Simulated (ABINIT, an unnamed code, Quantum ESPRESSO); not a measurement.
## MnPt2: programs and potentials compared

```xyz
3
Lattice="2.8584 0.0000 0.0000 -1.4292 2.4755 0.0000 0.0000 0.0000 6.5325" Properties=species:S:1:pos:R:3 pbc="T T T"
Pt    1.4108    0.8661    2.0592
Pt    0.0313    1.6535    4.4467
Mn   -0.0487   -0.0684   -0.0382
```

The cell comes from a database or a generator and needn't be the stable form of this composition.

Atoms were shifted at random by some hundredths of an Å from the given cell, which wasn't relaxed again for these runs.

Alike in all runs: task single point; functional PBEsol; k mesh 11 × 11 × 4; occupations fermi-dirac, width 0.05 eV; collinear spin, ferromagnetic start; no spin-orbit coupling. Pressure is positive in compression and, in plane waves, holds the error of the finite cutoff.

```json
{"program and potentials": "ABINIT, JTH PAW PBE v2.0", "plane-wave cutoff (eV)": "707", "notes": "potentials made for PBE; 11.67 valence electrons an atom on average", "pressure (GPa)": "-8.22", "net moment per atom (μB)": "1.51", "largest force (eV/Å)": "0.418"}
{"program and potentials": "Quantum ESPRESSO, GBRV 1.5 PBEsol", "plane-wave cutoff (eV)": "612", "notes": "15.67 valence electrons an atom on average", "pressure (GPa)": "-9.52", "net moment per atom (μB)": "1.52", "largest force (eV/Å)": "0.407"}
{"program and potentials": "unnamed code, all-electron LAPW, scalar-relativistic", "plane-wave cutoff (eV)": "-", "notes": "-", "pressure (GPa)": "-8.98", "net moment per atom (μB)": "1.51", "largest force (eV/Å)": "0.408"}
```

Force on atom 3 (Mn), eV/Å:

```tsv
program and potentials	x	y	z
ABINIT, JTH PAW PBE v2.0	0.155	0.244	0.302
Quantum ESPRESSO, GBRV 1.5 PBEsol	0.150	0.236	0.295
unnamed code, all-electron LAPW, scalar-relativistic	0.152	0.239	0.294
```

The pressure spans -9.52 (Quantum ESPRESSO, GBRV 1.5 PBEsol) to -8.22 GPa (ABINIT, JTH PAW PBE v2.0), with all-electron results at -8.98. The net moment per atom spans 1.51 (unnamed code, all-electron LAPW, scalar-relativistic) to 1.52 μB (Quantum ESPRESSO, GBRV 1.5 PBEsol), with all-electron results at 1.51. The state is the one that the start led to, which needn't be the lowest.

The functional is the same throughout but for its coding, so the spread measures potentials, basis and numerics; runs on potential files found faulty are left out.

Wall time of the runs with 3 atoms in the input: PBEsol single point in the unnamed code, 4.3 min on 4 threads of Arm Neoverse V2. The hosts were shared, and the unnamed code was a development build. The version of Quantum ESPRESSO was 7.5.
